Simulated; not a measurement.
**Band table of LuSe**

```yaml
crystal:
  lattice:
    - [0.00000, 2.78800, 2.78800]
    - [2.78800, 0.00000, 2.78800]
    - [2.78800, 2.78800, 0.00000]
  atoms:
    - { symbol: Lu, position: [0.00000, 0.00000, 0.00000] }
    - { symbol: Se, position: [0.50000, 0.50000, 0.50000] }
```

Atom numbers follow the list: Lu1, Se2.

The cell is COD entry 1538176, as deposited and not checked against the literature; nothing was relaxed.

Level of theory: DFT, PBE, all-electron LAPW, Dirac equation with spin-orbit coupling.

Settings: a Γ-centred 9×9×9 k mesh, Fermi–Dirac smearing of 0.02 eV, basis error target 1 meV/atom, no spin polarisation.

Path points, in fractions of the reciprocal vectors: Γ (0.000, 0.000, 0.000), X (0.500, 0.000, 0.500), U (0.625, 0.250, 0.625), K (0.375, 0.375, 0.750), L (0.500, 0.500, 0.500), W (0.500, 0.250, 0.750). Levels in eV from the Fermi level, one of each degenerate spinor pair; bands 43 to 75, counted from the lowest band of the run. The gap is zero.

```
# k(1/Å) point b43 b45 b47 b49 b51 b53 b55 b57 b59 b61 b63 b65 b67 b69 b71 b73 b75
0.000 Γ -15.94 -6.99 -6.99 -6.92 -5.66 -5.46 -5.46 -5.41 -3.30 -2.84 -2.84 -0.32 -0.32 -0.14 0.26 0.68 0.68
0.225 - -15.80 -6.99 -6.99 -6.92 -5.68 -5.48 -5.45 -5.41 -4.15 -3.40 -3.13 -0.57 0.26 0.42 0.60 0.79 2.21
0.451 - -15.48 -6.99 -6.99 -6.92 -5.95 -5.58 -5.44 -5.40 -5.21 -3.84 -3.56 -1.21 0.99 1.04 1.62 1.78 5.10
0.676 - -15.18 -6.99 -6.96 -6.92 -6.44 -5.63 -5.43 -5.40 -5.38 -4.12 -3.83 -1.85 1.44 1.54 2.92 3.13 5.57
0.901 - -15.06 -6.99 -6.93 -6.92 -6.38 -5.66 -5.43 -5.41 -5.40 -4.23 -3.92 -2.27 1.53 1.79 3.49 3.80 4.30
1.127 X -15.04 -6.99 -6.93 -6.92 -6.19 -5.66 -5.43 -5.41 -5.40 -4.25 -3.93 -2.42 1.12 1.93 3.54 3.88 4.27
1.207 - -15.03 -6.99 -6.93 -6.92 -6.18 -5.67 -5.43 -5.41 -5.41 -4.34 -4.02 -2.29 1.22 2.01 3.52 3.85 4.26
1.286 - -15.00 -6.99 -6.93 -6.92 -6.16 -5.69 -5.43 -5.41 -5.41 -4.61 -4.18 -1.98 1.49 2.23 3.45 3.76 4.24
1.366 - -14.96 -6.99 -6.93 -6.92 -6.11 -5.75 -5.43 -5.41 -5.41 -4.96 -4.33 -1.60 1.86 2.57 3.34 3.63 4.24
1.446 - -14.90 -6.98 -6.94 -6.92 -6.05 -5.90 -5.45 -5.41 -5.41 -5.23 -4.50 -1.17 2.23 3.01 3.19 3.45 4.30
1.525 U -14.85 -6.98 -6.94 -6.92 -6.17 -5.97 -5.47 -5.41 -5.41 -5.34 -4.66 -0.68 2.46 3.00 3.15 3.61 4.51
1.663 - -14.82 -6.98 -6.94 -6.92 -6.34 -5.87 -5.49 -5.41 -5.40 -5.35 -4.83 -0.23 2.20 2.57 3.34 3.78 5.10
1.801 - -14.80 -6.98 -6.94 -6.92 -6.44 -5.75 -5.51 -5.41 -5.39 -5.34 -5.04 0.50 1.39 2.42 3.45 3.82 6.04
1.939 - -14.80 -6.98 -6.94 -6.92 -6.44 -5.75 -5.51 -5.41 -5.39 -5.34 -5.04 0.50 1.39 2.42 3.45 3.82 6.04
2.077 - -14.82 -6.98 -6.94 -6.92 -6.34 -5.87 -5.49 -5.41 -5.40 -5.35 -4.83 -0.23 2.20 2.57 3.34 3.78 5.10
2.215 K -14.85 -6.98 -6.94 -6.92 -6.17 -5.97 -5.47 -5.41 -5.41 -5.34 -4.66 -0.68 2.46 3.00 3.15 3.61 4.51
2.454 - -14.77 -7.06 -6.94 -6.93 -6.82 -5.67 -5.47 -5.41 -5.40 -5.31 -5.00 1.07 2.03 2.26 2.43 4.82 5.55
2.693 - -14.96 -7.09 -6.95 -6.92 -6.73 -5.57 -5.44 -5.40 -5.38 -4.95 -4.86 1.14 1.30 1.73 2.76 3.56 6.16
2.932 - -15.39 -7.01 -6.97 -6.92 -6.05 -5.54 -5.45 -5.40 -5.18 -4.42 -4.10 0.38 0.51 1.09 1.36 3.69 3.87
3.171 - -15.78 -6.99 -6.98 -6.92 -5.69 -5.48 -5.46 -5.41 -4.12 -3.58 -3.30 -0.13 -0.03 0.23 0.72 1.65 1.74
3.410 Γ -15.94 -6.99 -6.99 -6.92 -5.66 -5.46 -5.46 -5.41 -3.30 -2.84 -2.84 -0.32 -0.32 -0.14 0.26 0.68 0.68
3.606 - -15.83 -6.99 -6.99 -6.92 -5.68 -5.47 -5.46 -5.41 -3.84 -3.41 -3.23 -0.21 -0.08 0.03 1.08 1.18 1.20
3.801 - -15.54 -7.00 -6.98 -6.92 -5.84 -5.51 -5.46 -5.40 -4.93 -4.09 -3.93 -0.06 0.48 0.52 2.34 2.44 2.70
3.996 - -15.14 -7.07 -6.96 -6.92 -6.57 -5.53 -5.46 -5.40 -5.33 -4.69 -4.56 0.29 1.26 1.28 3.68 3.97 4.00
4.191 - -14.79 -7.55 -6.94 -6.92 -6.90 -5.49 -5.44 -5.40 -5.39 -5.11 -4.99 0.91 2.16 2.18 3.35 5.09 5.34
4.386 L -14.64 -7.83 -6.93 -6.92 -6.92 -5.42 -5.41 -5.40 -5.39 -5.32 -5.16 1.52 2.47 2.66 2.82 5.24 5.76
4.546 - -14.66 -7.71 -6.93 -6.92 -6.92 -5.45 -5.42 -5.41 -5.40 -5.30 -5.14 1.41 2.23 2.74 2.99 5.10 5.51
4.705 - -14.70 -7.40 -6.93 -6.93 -6.92 -5.53 -5.45 -5.42 -5.40 -5.31 -5.06 1.22 1.61 2.92 3.54 4.46 5.18
4.864 - -14.76 -7.03 -6.94 -6.92 -6.80 -5.65 -5.49 -5.41 -5.40 -5.32 -5.02 1.02 1.12 2.96 3.53 3.88 5.55
5.024 - -14.81 -6.97 -6.94 -6.92 -6.32 -5.74 -5.53 -5.41 -5.39 -5.33 -5.11 0.84 1.01 2.20 3.45 3.84 6.48
5.183 W -14.83 -6.97 -6.95 -6.92 -5.98 -5.80 -5.60 -5.41 -5.36 -5.32 -5.24 0.88 1.03 1.70 3.41 3.89 7.07
5.296 - -14.85 -6.97 -6.94 -6.92 -5.94 -5.89 -5.51 -5.41 -5.39 -5.22 -5.19 0.06 1.64 1.88 3.40 3.88 5.80
5.408 - -14.90 -6.98 -6.94 -6.92 -6.03 -5.80 -5.45 -5.41 -5.40 -5.02 -4.94 -0.79 1.60 2.65 3.29 3.83 4.66
5.521 - -14.97 -6.99 -6.93 -6.92 -6.12 -5.72 -5.43 -5.41 -5.41 -4.71 -4.54 -1.56 1.49 2.71 3.22 3.77 4.27
5.634 - -15.02 -6.99 -6.93 -6.92 -6.17 -5.67 -5.43 -5.41 -5.41 -4.40 -4.13 -2.16 1.28 2.11 3.49 3.83 4.26
5.746 X -15.04 -6.99 -6.93 -6.92 -6.19 -5.66 -5.43 -5.41 -5.40 -4.25 -3.93 -2.42 1.12 1.93 3.54 3.88 4.27
```

Timing: the run behind this (2 atoms in its input) took 1.9 min (wall time) on one thread (processor not recorded). The program was a development build.
